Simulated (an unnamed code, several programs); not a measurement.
An 8-atom cell of BaAg2SnSe4 from a published structure, relaxed with PBE in the unnamed code (plane waves, PAW): space group I222 (No. 23), orthorhombic; conventional cell a = 7.151 Å, b = 7.701 Å, c = 8.554 Å, 29.44 Å³ an atom. Around Ba lie 8 Se at 3.48–3.50 Å; around Ag lie 2 Se at 2.57 Å; around Sn lie 4 Se at 2.57 Å; around Se lie 1 Ag at 2.57 Å and 1 Sn at 2.57 Å and 2 Ba at 3.48–3.50 Å. The cell was then scaled with its shape and fractional coordinates held, which makes it stiffer than a relaxed compression. Spin-unpolarised calculation; the starting structure is a published one, and the numbers are computed.

| V (Å³/atom) | E (meV/atom) |
| --- | --- |
| 27.675 | 17.03 |
| 28.558 | 3.98 |
| 29.441 | 0.00 |
| 31.208 | 13.70 |

Question: Pass a cubic E = c₀ + c₁u + c₂u² + c₃u³, with u = V − 29.221 Å³, through these points.

Answer: c₀ = 0.22, c₁ = -2.112, c₂ = 5.147, c₃ = -0.3368 (meV and Å³).

Question: Where is the minimum, and what bulk modulus follows?

Answer: dE/du = 0 at u = +0.210, so V₀ = 29.43 Å³. B = V₀ d²E/dV² = 29.43 × (2c₂ + 6c₃u) = 29.43 × 9.870 = 290 meV/Å³, and 1 meV/Å³ is 0.16022 GPa: 47 GPa. A third-order Birch-Murnaghan fit to all five points gives 29.44 Å³ and 46 GPa.

Question: Predict the energy and the pressure at the withheld volume, 30.324 Å³.

Answer: With u = +1.103: E ≈ 3.70 meV and P = −dE/dV ≈ -1.28 GPa. The run gives 3.64 meV and, from its stress, -1.28 GPa.

Cost: 5 of the runs behind this (PBE single point; inputs of 8 atoms) took 24 to 26 s of wall time each (median 25 s), on 2 threads of Arm Neoverse N1. Launch command: `dft run input.yaml --threads 2 --pin off --max-ram 3686MiB --backend cpu --events-out ev --progress --plain --runs-dir out`. The hosts were shared with other jobs. The unnamed code was a development build.
